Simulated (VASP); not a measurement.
# Cr3SnN in VASP: the effect of Hubbard term

The system is Cr3SnN.

```
Sn Cr N
1.0
     3.93689    0.00000    0.00000
     0.00000    3.93689    0.00000
     0.00000    0.00000    3.93689
Sn Cr N
1 3 1
Cartesian
  0.0000 0.0000 0.0000
  1.9684 1.9684 0.0000
  0.0000 1.9684 1.9684
  1.9684 0.0000 1.9684
  1.9684 1.9684 1.9684
```

The cell comes from a database or a generator and needn't be the stable form of this composition.

Alike in all runs:

| Quantity | Value |
| --- | --- |
| Program | VASP 6.6.1 |
| Task | single point |
| Functional | PBE |
| Potentials or basis | VASP PAW PBE potentials, release 64 (Sn_d, Cr_pv, N) |
| Cutoff | 520 eV |
| k mesh | 5 × 5 × 5 |
| Occupations | fermi-dirac, width 0.05 eV |
| Spin | collinear spin, ferromagnetic start |
| Starting moments | [0.0, 3.0, 3.0, 3.0, 0.0] μB |
| Further INCAR settings | ALGO = Normal; EDIFF = 1e-06; NBANDS = 40 |

| Hubbard term | pressure (GPa) | moment (μB) |
| --- | --- | --- |
| Cr d U = 3 eV | ? | ? |
| Cr d U = 4 eV | 46.7 | 10.91 |
| Cr d U = 5 eV | 48.6 | 10.93 |
| Cr d U = 6 eV | 51.1 | 11.02 |
| Cr d U = 8 eV | 55.5 | 11.07 |

Question: What does the run with Hubbard term Cr d U = 3 eV give?

Answer: Pressure 42.9 GPa; moment 10.65 μB.

Worked out: A parabola through the other rows of the pressure, of slope 2.06 GPa per eV there, extrapolates to 44.5 GPa, against the run's 42.9. A parabola through the other rows of the moment, of slope 0.0649 μB per eV there, extrapolates to 10.84 μB, against the run's 10.65.

Caveats: the pressure on the cell as given is tens of GPa; only a ferromagnetic start was run, and an antiferromagnetic order may lie lower in energy.

Run times: 5 timed runs behind this (PBE+U single point; inputs of 5 atoms) took 1.8 to 2 min of wall time each (median 1.9 min), on one MPI rank of AMD EPYC 7571. Launch command: `mpirun -np 1 vasp_std > vasp.out`. The hosts were shared with other jobs.
